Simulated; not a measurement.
HfSiSe, a database entry at a rescaled volume

```yaml
crystal:
  lattice:
    - [3.60040, 0.00000, 0.00000]
    - [0.00000, 3.60040, 0.00000]
    - [0.00000, 0.00000, 8.25216]
  atoms:
    - { symbol: Hf, position: [0.00000, 0.50000, 0.25900] }
    - { symbol: Hf, position: [0.50000, 0.00000, 0.74100] }
    - { symbol: Si, position: [0.00000, 0.00000, 0.00000] }
    - { symbol: Si, position: [0.50000, 0.50000, 0.00000] }
    - { symbol: Se, position: [0.00000, 0.50000, 0.61500] }
    - { symbol: Se, position: [0.50000, 0.00000, 0.38500] }
```

Single point with PBE, no spin polarisation. Cutoff 420 eV, PAW datasets, 9×9×4 Γ-centred k mesh, fermi-dirac filling (width 0.1 eV).

Problem. What is the formation energy?

Solution. -0.98 eV an atom against the elements' usual phases (free molecules for gases, crystals otherwise, with no correction for O₂ or N₂), so it is bound against them; other compounds may still compete. Relaxing would lower it.

Problem. Which atom feels the largest force, and which way?

Solution. The largest is on Se5 (and as large on other atoms): 0.34 eV/Å, components (0.00, 0.00, 0.34). It makes 68° with the line to a nearest neighbour, Hf2 at 2.75 Å.

Problem. Is there a gap?

Solution. It is a metal, with about 0.42 states/eV a cell as the mean within 0.25 eV of the Fermi level, mostly Hf d (58 %) and Si p (19 %).

Problem. How is the charge shared?

Solution. Bader charges in e: Hf +1.64, Si -0.62, Se -1.02. In the mean Hf gives up most and Se takes most.

Problem. Is the cell too large or too small?

Solution. The pressure is 2.3 GPa (compression positive), so with the atoms held at these fractions the cell would first expand.

Origin: a database entry at a rescaled volume.

Timing: the run behind this (6 atoms in its input) took 71 s of wall time on one thread (processor not recorded). The program was a development build.
